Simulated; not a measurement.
Hf3Si2: a faulty run and its cure

Intended: Hf3Si2, PBE, plane waves and PAW. The input:

```yaml
crystal:
  lattice:
    - [6.98985191, 0.0, 0.0]
    - [0.0, 6.98985191, 0.0]
    - [0.0, 0.0, 3.66328402]
  atoms:
    - { symbol: Hf, position: [0.67322933, 0.82677067, 0.5] }
    - { symbol: Hf, position: [0.82677067, 0.32677067, 0.5] }
    - { symbol: Hf, position: [0.32677067, 0.17322933, 0.5] }
    - { symbol: Hf, position: [0.17322933, 0.67322933, 0.5] }
    - { symbol: Hf, position: [0.5, 0.5, 0.0] }
    - { symbol: Hf, position: [0.0, 0.0, 0.0] }
    - { symbol: Si, position: [0.62360275, 0.12360275, 0.0] }
    - { symbol: Si, position: [0.87639725, 0.62360275, 0.0] }
    - { symbol: Si, position: [0.12360275, 0.37639725, 0.0] }
    - { symbol: Si, position: [0.37639725, 0.87639725, 0.0] }
basis:
  ecutwfc: 90
kpoints:
  mp_grid: { grid: [6, 6, 10] }
hamiltonian:
  xc: pbe
scf:
  occupations: { method: gaussian, width: 0.1 }
  max_iter: 78
output:
  forces: true
  stress: true
  eigenvalues: true
```

Command:

```bash
dft run input.yaml --threads 2 --pin off --max-ram 5120MiB --backend cpu --events-out ev --progress --plain --runs-dir out
```

The program printed (HF is the Harris–Foulkes energy, dr2 the density residual in eV):

```text
Warning: basis.ecutwfc = 90 eV is below the records' recommended 420 eV, and the density's cutoff is lower with it unless basis.ecutrho_ratio is high enough to keep the records' density cutoff: compare with a run at a higher cutoff
Pseudopotential: Hf, paw, valence charge 26, recommended cutoff 420 eV (normal)
Pseudopotential: Si, paw, valence charge 4, recommended cutoff 420 eV (normal)
Crystal: 10 atoms, lattice volume = 178.981 Å³
Basis set: ecut = 90 eV, 349 PW (Γ), exchange–correlation on 48×48×24 points (8 copies of the dense FFT grid, shifted against one another)
Bands: 104, of which v1, the nominal top of the filled ones, is band 86 counted from 1 (85 counted from 0)
Symmetry: 16 space group operations
Space group: P4/mbm (ITA 127), of the structure as read, at distance tolerance 5.6e-5 Å
k-points: 60 of 360
Initial density: superposition of atomic densities, corrected by the library's trained network
SCF iter   1: HF=-95523.524270 eV  Δρ=1.23e0  dr2=2.20e3
SCF iter   2: HF=-95051.224517 eV  Δρ=8.66e-1  dr2=1.13e3
SCF iter   3: HF=-94323.196527 eV  Δρ=4.58e-1  dr2=3.97e2
SCF iter   4: HF=-94169.929068 eV  Δρ=3.73e-1  dr2=2.70e2
   ...
SCF iter  14: HF=-93832.474368 eV  Δρ=1.74e-5  dr2=7.82e-7
SCF iter  15: HF=-93832.474368 eV  Δρ=7.98e-6  dr2=2.18e-7
SCF iter  16: F=-93832.474367 eV  HF=-93832.474367 eV  Δρ=9.73e-7  dr2=2.98e-9
SCF 1 converged in 16 iterations: F = -93832.474367 eV  dr2 = 2.98e-9
SCF converged after 16 iterations
Free energy (F): -93832.474367 eV
E sigma→0 (E₀):  -93832.455752 eV
Entropy (-TS):   -0.037230 eV (-3.723 meV/atom)
Fermi energy:    16.621489 eV
--- Forces (eV/Å), atoms counted from 1 ---
  atom   1  Hf   -16.58779461    16.58779461     0.00000000
  atom   2  Hf    16.58779461    16.58779461    -0.00000000
  atom   3  Hf    16.58779461   -16.58779461    -0.00000000
  atom   4  Hf   -16.58779461   -16.58779461     0.00000000
  atom   5  Hf     0.00000000    -0.00000000    -0.00000000
  atom   6  Hf    -0.00000000    -0.00000000     0.00000000
  atom   7  Si     2.89067193     2.89067193    -0.00000000
  atom   8  Si    -2.89067193     2.89067193    -0.00000000
  atom   9  Si     2.89067193    -2.89067193     0.00000000
  atom  10  Si    -2.89067193    -2.89067193     0.00000000
--- Stress (GPa, compression-positive) ---
      622.738921       0.000000      -0.000000
        0.000000     622.738921      -0.000000
       -0.000000      -0.000000     536.945020
  P = ⅓ Tr σ = 594.1410 GPa (5941.410 kbar)
```

Question: The run converged, but its numbers aren't those of the intended crystal and state. Why?

Answer: The fault is a cutoff far under the potentials' need. The plane waves can't represent the pseudo-wavefunctions. The cure is the recommended cutoff.

The change to the input (which also takes the iteration limit of the reference run):

```diff
 basis:
-  ecutwfc: 90
+  ecutwfc: 420
 scf:
-  max_iter: 78
```

The mended run converges, with a pressure of 1.99 GPa, a largest force of 0.053 eV/Å, no gap. The faulty run's energy lay 305 eV per atom higher.

Time of the mended run: 97 s on 2 threads of Intel(R) Xeon(R) Processor @ 2.50GHz (Skylake/Cascade Lake), with other jobs on the host, peak memory 1.1 GiB.